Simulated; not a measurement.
# Field gradients of Mo2N from run to run

Cell of run 1: an entry of the Crystallography Open Database (COD) whose atoms were relaxed with PBE, the cell held.

Space group I4_1/amd:1 (No. 141); a = 4.2000, c = 8.0000 Å.

| site | Wyckoff | site symmetry | x | y | z |
| --- | --- | --- | --- | --- | --- |
| Mo | 8e | 2mm. | 0.0000 | 0.0000 | 0.2610 |
| N | 4a | -4m2 | 0.0000 | 0.0000 | 0.0000 |

One atom of each set is listed; the run and its k-mesh use a cell of 6 atoms with edges of 4.98, 4.98, 4.98 Å.

All runs are DFT with the program (plane waves and PAW, scalar-relativistic unless spin–orbit coupling is named, Γ-centred meshes, Fermi–Dirac smearing where given) in this cell.

Run 1: PBE, atoms relaxed; 420 eV, 16×16×16 k-points, smearing 0.05 eV.
Run 2: r2SCAN, at the relaxed atoms; 500 eV, 16×16×16 k-points, smearing 0.05 eV.
Run 3: PBE with spin–orbit coupling, at the relaxed atoms; 420 eV, 16×16×16 k-points, smearing 0.05 eV.
Run 4: LDA, at the relaxed atoms; 420 eV, 16×16×16 k-points, smearing 0.05 eV.
Run 5: PBEsol, at the relaxed atoms; 420 eV, 16×16×16 k-points, smearing 0.05 eV.

```json
{"run": "1", "Mo V_zz (η)": "-4.57 (0.38)", "N V_zz (η)": "1.34 (0.00)"}
{"run": "2", "Mo V_zz (η)": "?", "N V_zz (η)": "?"}
{"run": "3", "Mo V_zz (η)": "-4.59 (0.36)", "N V_zz (η)": "1.33 (0.00)"}
{"run": "4", "Mo V_zz (η)": "-4.70 (0.35)", "N V_zz (η)": "1.33 (0.00)"}
{"run": "5", "Mo V_zz (η)": "-4.71 (0.35)", "N V_zz (η)": "1.32 (0.00)"}
```

V_zz in 10²¹ V/m².

(1) Estimate the row of run 2.

Results:

(1) Mo: -4.15 (0.52); N: 1.35 (0.00). It lies nearest to run 1, from whose tensors on these sites it differs by 0.43 at most (largest principal value of the difference, on Mo). Taken one at a time, the functional (between the two that differ most) moves the tensors on these sites by up to 0.56 (largest principal value of the change, on Mo), spin–orbit coupling by 0.05 (Mo).

In runs 1, 2, 3, 4, 5 there is no gap above 0.1 eV, so the gradients can move by 10 % or more with the k-mesh. The cell isn't the equilibrium one in runs 1, 2, 3, 4 (calculated pressure 9, 7, 10, -5 GPa), and the entry's cell may itself be off.

Run times: 5 timed runs behind this (inputs of 6 atoms) took 42 s to 5.2 min of wall time each (median 80 s), on one thread of Intel Xeon 6975P-C (Granite Rapids). Launch command: `dft run input.yaml --threads 1 --pin off --max-ram 3072MiB --backend cpu --events-out ev --progress --plain --runs-dir out`. The hosts were shared with other jobs. The program was a development build.
